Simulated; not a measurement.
# LuN (Fm-3m): notebook, part 2 of 2

Earlier steps stand in the parts before.

## Step 5: Relaxation of cell and atoms, BLYP+D3(BJ)

Contents of input.yaml:

```yaml
crystal:
  lattice:
    - [0.0, 2.383, 2.383]
    - [2.383, 0.0, 2.383]
    - [2.383, 2.383, 0.0]
  atoms:
    - { symbol: Lu, position: [0.0, 0.0, 0.0] }
    - { symbol: "N", position: [0.5, 0.5, 0.5] }
hamiltonian:
  xc: blyp
  pseudopotentials: { kind: paw }
  dispersion: d3bj
kpoints:
  mp_grid: { grid: [10, 10, 10] }
scf:
  occupations: { method: fermi_dirac, width: 0.05 }
output:
  forces: true
  stress: true
  eigenvalues: true
relax:
  f_tol: 0.01
  max_steps: 40
  cell: { stress_tol: 0.05 }
```

Potentials or basis: built-in PAW.

Run with:

```
> dft run input.yaml --threads 2 --pin off --max-ram 5632MiB --backend cpu --events-out ev --progress --plain --runs-dir out
```

Log:

```text
Warning: RAYON_NUM_THREADS=2 ignored (pool sized by the plan → 2); use --threads N
Engine: dft, aarch64-unknown-linux-gnu
Pseudopotentials: kind: paw
Pseudopotential: Lu, paw, valence charge 25, recommended cutoff 420 eV (normal), Lu.paw
Pseudopotential: N, paw, valence charge 5, recommended cutoff 420 eV (normal), N.paw
Functional definition: BLYP
  parameter beta = 0.0042
  parameter a = 0.04918
  parameter b = 0.132
  parameter c = 0.2533
  parameter d = 0.349
  exchange = b88_x(beta = beta)
  correlation = lyp_c(a = a, b = b, c = c, d = d)
Crystal: 2 atoms, lattice volume = 27.065 Å³
Basis set: ecut = 420 eV, 531 PW (Γ), exchange–correlation on 48×48×48 points (8 copies of the dense FFT grid, shifted against one another)
Bands: 19, of which v1, the nominal top of the filled ones, is band 15 counted from 1 (14 counted from 0)
Symmetry: 48 space group operations
Space group: Fm-3m (ITA 225), of the structure as read, at distance tolerance 3.0e-5 Å
k-points: 47 of 1000
Non-local potential: Lu, projectors of the file, l = 0: 3, l = 1: 2, l = 2: 2, l = 3: 3
Non-local potential: N, projectors of the file, l = 0: 2, l = 1: 2, l = 2: 1
PAW form: soft (Blöchl's): semilocal exchange-correlation on the pseudo side does not see the compensation charge
PAW frozen core: Lu, regenerated for the run's functional, and the local potential with it (the file was generated under x = pbe(κ = 0.804, μ = 0.2195149727645171), c = pbe(β = 0.06672455060314922))
PAW frozen core: N, regenerated for the run's functional, and the local potential with it (the file was generated under x = pbe(κ = 0.804, μ = 0.2195149727645171), c = pbe(β = 0.06672455060314922))
PAW one-centre angular grid: Lu, 590 points (default); XC on 64 Gauss nodes
PAW one-centre angular grid: N, 110 points (default); XC on 64 Gauss nodes
Initial density: superposition of atomic densities (neutral atoms: chi_scale 0, normalization atom), corrected by the library's trained network
Initial wavefunctions: pseudopotential atomic-orbital guess
Functional: x = b88, c = lyp
SCF iter   1: F=—  HF=-15146.533432 eV  |F-HF|=—  |Δ(HF+E_count)|=         —  Δρ=2.53e-2  dr2=1.86e-1  ethr=1.77e-3  ⟨swp⟩=5.2  Hψ=5078  notcnv=0
preconditioner: auto → none  [insulator: Δε(μ)=0.371 eV  Ē_g=14.427 eV  σ=0.050 eV  W_gap=0.95  n_scr=14 (ndim 8)  ℏωp=37.8 eV  f_vac=0.000  D(μ)=0.01/eV (n_scr^D=0)  ε∞_Penn≈7.9]
[... 77 lines left out ...]
basis re-selected at this cell: Δ(F+E_penalty+E_count) = -1.055e-9 eV, ΔP = -0.001 GPa vs the last step (what re-selecting the basis moved, of the pressure what is left beyond the Pulay correction that the steps carried, after the strain that the cell walked since its last selection, with what the two solves' SCF thresholds leave and, on support functions, any second-order correction that the steps lacked; it is no measure of the basis error at this ecutwfc). This SCF's stress stands 7.83e-4 GPa from its target on what of the cell is left free (relax.cell.stress_tol is 5.00e-2 GPa) and its largest allowed force component is 4.40e-30 eV/Å (relax.f_tol is 1.00e-2 eV/Å): within both
SCF converged after 7 iterations
Free energy (F): -15146.498658 eV
Harris-Foulkes:  -15146.498658 eV  (|F-HF|=3.64e-12)
Internal energy: -15146.498143 eV  (E = F + TS)
E sigma→0 (E₀):  -15146.498401 eV
Entropy (-TS):   -0.000515 eV (-0.257 meV/atom)
Fermi energy:    17.607184 eV
--- Per-component energies (eV) ---
  E_band       = 178.188595
  E_kinetic    = 555.518746
  E_local      = -6111.136379  (includes V_loc(G=0)·N_el)
  E_nonlocal   = 617.309726
  E_hartree    = 2556.961073
  E_xc         = -278.123381
  E_vxc        = -333.982499  (∫ρ·V_xc dr)
  E_paw        = -7530.695887  (= ΣΔE_a)
  E_vpaw       = 336.556692  (= ΣTr[D̂ρ^β])
  E_aug_tail   = 0.000103  (compensation charges beyond the density's cutoff)
  E_ewald      = -4954.780782
  E_disp       = -1.588711  (pairwise vdW)
  E_core_change = 0.037352  (= ΣΔE_core)
  E_smearing   = -0.000515  (= −TS)
  E_closure    = -0.000000  (closes the sum)
  Σ components = -15146.498658   (vs F -15146.498658, Δ=0.00e0)
--- Forces (eV/Å), atoms counted from 1 ---
  atom   1  Lu    -0.00000000     0.00000000     0.00000000
  atom   2  N      0.00000000     0.00000000     0.00000000
  max |Σ_I F_I| component: 6.97e-30 eV/Å
--- Stress (GPa, compression-positive) ---
       -0.000783      -0.000000      -0.000000
       -0.000000      -0.000783       0.000000
        0.000000      -0.000000      -0.000783
  P = ⅓ Tr σ = -0.0008 GPa (-0.008 kbar)
--- Band table (eV; the first three rows and the last of 47) ---
  k-point 0: bands = ["-37.1025", "-7.5556", "-7.5556", "-7.5556", "3.5672", "13.9288", "13.9288", "13.9288", "14.1250", "14.3074", "14.3074", "14.3074", "17.6226", "17.6226", "17.6226", "20.7913", "20.7913", "20.7913", "21.4098"]
  k-point 1: bands = ["-37.0977", "-7.6487", "-7.5629", "-7.5629", "3.7550", "13.8884", "13.9397", "13.9397", "14.1315", "14.2952", "14.2952", "14.3078", "16.8990", "17.2233", "17.2233", "20.9076", "21.0800", "21.0800", "22.0948"]
  k-point 2: bands = ["-37.0850", "-7.8826", "-7.5819", "-7.5819", "4.2518", "13.7341", "13.9759", "13.9759", "14.1493", "14.2660", "14.2660", "14.3089", "15.6319", "16.4151", "16.4151", "21.1922", "21.8331", "21.8331", "23.4742"]
  k-point 46: bands = ["-37.0348", "-8.1188", "-7.9849", "-7.8701", "4.8550", "13.8637", "14.1116", "14.1794", "14.2401", "14.2453", "14.2591", "14.2929", "15.2734", "15.3255", "15.5877", "20.7903", "22.9893", "25.7277", "26.3179"]
--- Relaxed structure (5 steps of the walk, 5 accepted, 2 SCFs on fresh bases) ---
  F+E_penalty+E_count = -15146.49865796 eV   max|allowed force component| = 4.404e-30 eV/Å   (the final SCF, on the basis selected at the relaxed cell)
  cell:  # Å, volume = 26.3950 Å³
    - [-3.06095518167551e-33, 2.3631819623130563, 2.3631819623130563]
    - [2.3631819623130563, 2.000829193776677e-34, 2.3631819623130563]
    - [2.3631819623130563, 2.3631819623130563, -2.6495934571057068e-33]
  atoms:
    - { symbol: Lu, position: [5.118571680425112e-34, -1.1045338889338126e-33, 2.6939850949580967e-35] }
    - { symbol: N, position: [0.5, 0.5, 0.5] }
```

It took 8.9 s on 2 threads of Arm Neoverse V1, shared host; peak memory 0.32 GiB.

Results:

| Item | Value |
| --- | --- |
| Free energy | -15146.4987 eV |
| Relaxed volume | 13.20 Å³/atom |
| Relaxed cell | a = 3.342 Å, b = 3.342 Å, c = 3.342 Å, α = 60.00°, β = 60.00°, γ = 60.00° |
| Space group after relaxing (to 0.05 Å) | Fm-3m (No. 225) |
| Energy gained by relaxing | 4.6 meV/atom |
| Ionic steps | 7 |
| Pressure after relaxing | 0.0 GPa |
| Band gap on the k mesh | none (metal or under the smearing width) |

Step by step:
```
step  energy change (eV)  largest force (eV/Å)  volume (Å³)
   1              0.0000                0.0000        27.06
   2             -0.0075                0.0000        25.95
   3             -0.0107                0.0000        26.42
   4             -0.0108                0.0000        26.41
   5             -0.0092                0.0000        26.41
   6             -0.0092                0.0000        26.39
   7             -0.0092                0.0000        26.39
```

Final structure:
```xyz
2
Lattice="0.0000 2.3632 2.3632 2.3632 0.0000 2.3632 2.3632 2.3632 0.0000" Properties=species:S:1:pos:R:3 pbc="T T T"
Lu    0.0000    0.0000    0.0000
N     2.3632    2.3632    2.3632
```

Levels at points of the mesh, in eV from the Fermi level:
```
             k point  band 11  band 12  band 13  band 14  band 15  band 16  band 17  band 18  band 19
  (0.00, 0.00, 0.00)    -3.30    -3.30     0.02     0.02     0.02     3.18     3.18     3.18     3.80
 (0.00, 0.00, -0.50)    -3.32    -3.30    -3.29    -2.84    -2.84     6.03     6.87     6.87     7.19
(0.00, -0.50, -0.50)    -3.35    -3.35    -2.30    -0.62    -0.62    -0.02     7.46     7.79     8.70
```

Caveat: the plane-wave basis is chosen anew once the cell has moved, so the energies of steps on either side of that aren't comparable; the pressure holds a Pulay correction of +0.4 GPa for the finite cutoff; pairwise dispersion overbinds metals, which lowers pressure and volume; the PAW data sets come from PBE, with cores solved anew for the run's functional, which leaves a small shift of forces and pressure. Spin-orbit coupling is left out, which matters for the levels of Lu.

## Step 6: Summary

| level | gap on the mesh (eV) | pressure (GPa) | relaxed volume (Å³/atom) |
| --- | --- | --- | --- |
| RPBE+D4 | none | 0.0 | 13.21 |
| revPBE+D3(BJ) | none | 0.0 | 13.12 |
| revPBE+D4 | none | 0.0 | 13.16 |
| BLYP+D3(BJ) | none | 0.0 | 13.20 |

Alike in all rows: task relaxation of cell and atoms; potentials or basis built-in PAW; no spin polarisation; cell relaxed; k mesh 10 × 10 × 10; cutoff (eV) 420; smearing fermi-dirac 0.05 eV.

Caveats: the plane-wave basis is chosen anew once the cell has moved, so the energies of steps on either side of that aren't comparable; pairwise dispersion overbinds metals, which lowers pressure and volume; the PAW data sets come from PBE, with cores solved anew for the run's functional, which leaves a small shift of forces and pressure.

Absolute energies hang on the potentials; compare differences alone.
